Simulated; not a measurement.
All numbers below come from an electronic-structure code, DFT PBE, scalar-relativistic, plane waves, PAW.

Structure of CoSn$_{3}$:

```
CELL_PARAMETERS angstrom
8.53912 -3.14918 0.00000
8.53912 3.14918 0.00000
0.00000 0.00000 6.31678
ATOMIC_POSITIONS crystal
Co 0.42062 0.42062 0.00000
Co 0.92062 0.92062 0.50000
Co 0.57938 0.57938 0.00000
Co 0.07938 0.07938 0.50000
Sn 0.83668 0.16332 0.16305
Sn 0.33668 0.66332 0.33695
Sn 0.66332 0.33668 0.66305
Sn 0.16332 0.83668 0.83695
Sn 0.01881 0.65146 0.18311
Sn 0.51881 0.15146 0.31689
Sn 0.15146 0.51881 0.68311
Sn 0.65146 0.01881 0.81689
Sn 0.34854 0.98119 0.18311
Sn 0.84854 0.48119 0.31689
Sn 0.48119 0.84854 0.68311
Sn 0.98119 0.34854 0.81689
```

Settings: cutoff 420 eV, Γ-centred mesh 6×6×6 on the computed 16-atom cell, Gaussian smearing of 0.10 eV; no spin polarisation.

Levels along Γ–Y–F0 | Δ0–Γ–Z–B0 | G0–T–Y | Γ–S–R–Z–T, in eV from the Fermi level, sorted by energy at each point. Points in fractions of the primitive reciprocal vectors: Γ (0.000 0.000 0.000), Y (0.500 0.500 0.000), F0 (0.284 0.716 0.000), Δ0 (-0.284 0.284 0.000), Z (0.000 0.000 0.500), B0 (-0.284 0.284 0.500), G0 (0.284 0.716 0.500), T (0.500 0.500 0.500), S (0.000 0.500 0.000), R (0.000 0.500 0.500).
```csv
point,"k (1/Å, with 2π)",band 115,band 116,band 117,band 118,band 119,band 120,band 121
Γ,0.000,-0.70,-0.33,-0.32,-0.19,-0.17,-0.07,0.02
-,0.074,-0.70,-0.37,-0.31,-0.20,-0.03,-0.01,0.11
-,0.147,-0.69,-0.42,-0.25,-0.18,0.10,0.26,0.35
-,0.221,-0.69,-0.41,-0.14,-0.12,0.19,0.34,0.58
-,0.294,-0.70,-0.39,-0.03,-0.02,0.16,0.25,0.58
Y,0.368,-0.70,-0.37,0.02,0.02,0.12,0.26,0.58
-,0.454,-0.70,-0.38,-0.08,-0.03,0.03,0.44,0.48
-,0.540,-0.55,-0.42,-0.24,-0.19,0.04,0.14,0.61
-,0.626,-0.55,-0.53,-0.33,-0.27,0.00,0.29,0.59
-,0.713,-0.55,-0.37,-0.37,-0.30,-0.01,0.36,0.54
F0,0.799,-0.44,-0.41,-0.35,-0.12,-0.04,0.16,0.68
Δ0,0.799,-0.44,-0.41,-0.35,-0.12,-0.04,0.16,0.68
-,0.912,-0.50,-0.48,-0.28,-0.21,0.06,0.09,0.13
-,1.026,-0.59,-0.43,-0.31,0.08,0.16,0.17,0.39
-,1.139,-0.65,-0.57,0.00,0.03,0.05,0.16,0.61
-,1.252,-0.70,-0.52,-0.20,-0.14,-0.02,0.04,0.17
Γ,1.365,-0.70,-0.33,-0.32,-0.19,-0.17,-0.07,0.02
-,1.465,-0.70,-0.43,-0.30,-0.23,-0.03,0.03,0.06
-,1.564,-0.63,-0.59,-0.19,-0.09,0.04,0.06,0.16
-,1.664,-0.60,-0.45,-0.17,-0.02,-0.01,0.09,0.17
-,1.763,-0.61,-0.43,-0.23,-0.19,0.10,0.11,0.15
Z,1.863,-0.56,-0.56,-0.22,-0.22,0.12,0.12,0.14
-,1.976,-0.61,-0.61,-0.44,-0.44,0.32,0.32,0.34
-,2.090,-0.61,-0.61,-0.56,-0.56,0.50,0.50,0.81
-,2.203,-0.50,-0.50,-0.35,-0.35,0.55,0.55,1.15
-,2.316,-0.32,-0.32,-0.13,-0.13,0.60,0.60,0.95
B0,2.429,-0.24,-0.24,-0.09,-0.09,0.90,0.90,1.07
G0,2.429,-0.24,-0.24,-0.09,-0.09,0.90,0.90,1.07
-,2.516,-0.29,-0.29,-0.21,-0.21,0.70,0.70,1.20
-,2.602,-0.46,-0.46,-0.36,-0.36,0.38,0.38,1.41
-,2.688,-0.46,-0.46,-0.42,-0.42,0.17,0.17,1.67
-,2.774,-0.45,-0.45,-0.34,-0.34,0.05,0.05,1.93
T,2.860,-0.46,-0.46,-0.30,-0.30,0.01,0.01,2.06
-,2.960,-0.54,-0.41,-0.40,-0.31,0.14,0.70,1.36
-,3.059,-0.59,-0.48,-0.36,-0.29,0.34,0.79,1.15
-,3.159,-0.46,-0.45,-0.30,-0.19,0.10,0.42,0.68
-,3.258,-0.67,-0.39,-0.13,-0.05,0.13,0.40,0.56
Y,3.358,-0.70,-0.37,0.02,0.02,0.12,0.26,0.58
Γ,3.358,-0.70,-0.33,-0.32,-0.19,-0.17,-0.07,0.02
-,3.464,-0.70,-0.49,-0.24,-0.17,-0.01,0.05,0.15
-,3.570,-0.61,-0.61,-0.14,-0.09,0.21,0.24,0.46
-,3.677,-0.61,-0.48,-0.24,-0.18,0.25,0.56,0.72
-,3.783,-0.54,-0.49,-0.28,-0.26,0.04,0.66,0.82
S,3.889,-0.44,-0.44,-0.35,-0.35,0.24,0.24,0.91
-,3.989,-0.45,-0.45,-0.36,-0.36,0.30,0.30,0.85
-,4.088,-0.57,-0.57,-0.28,-0.28,0.51,0.51,0.76
-,4.188,-0.58,-0.58,-0.14,-0.14,0.65,0.65,0.89
-,4.287,-0.43,-0.43,-0.04,-0.04,0.65,0.65,1.15
R,4.387,-0.29,-0.29,-0.12,-0.12,0.73,0.73,1.08
-,4.493,-0.42,-0.42,-0.15,-0.15,0.65,0.65,1.10
-,4.599,-0.58,-0.58,-0.31,-0.31,0.59,0.59,1.07
-,4.706,-0.65,-0.65,-0.48,-0.48,0.50,0.50,0.73
-,4.812,-0.59,-0.59,-0.40,-0.40,0.26,0.26,0.37
Z,4.918,-0.56,-0.56,-0.22,-0.22,0.12,0.12,0.14
-,4.992,-0.53,-0.53,-0.27,-0.27,0.11,0.11,0.37
-,5.066,-0.47,-0.47,-0.34,-0.34,0.20,0.20,0.72
-,5.139,-0.45,-0.45,-0.36,-0.36,0.16,0.16,1.17
-,5.213,-0.45,-0.45,-0.33,-0.33,0.06,0.06,1.70
T,5.286,-0.46,-0.46,-0.30,-0.30,0.01,0.01,2.06
```

Spin polarisation was left out, and a magnetic state may lie lower.

A ferromagnetic start lost its moments in a first run, so spin was left out; other magnetic orders weren't tried.

Cost: 1 run of about 14 core-minutes, on Intel Xeon Processor @ 2.70GHz (shared hosts).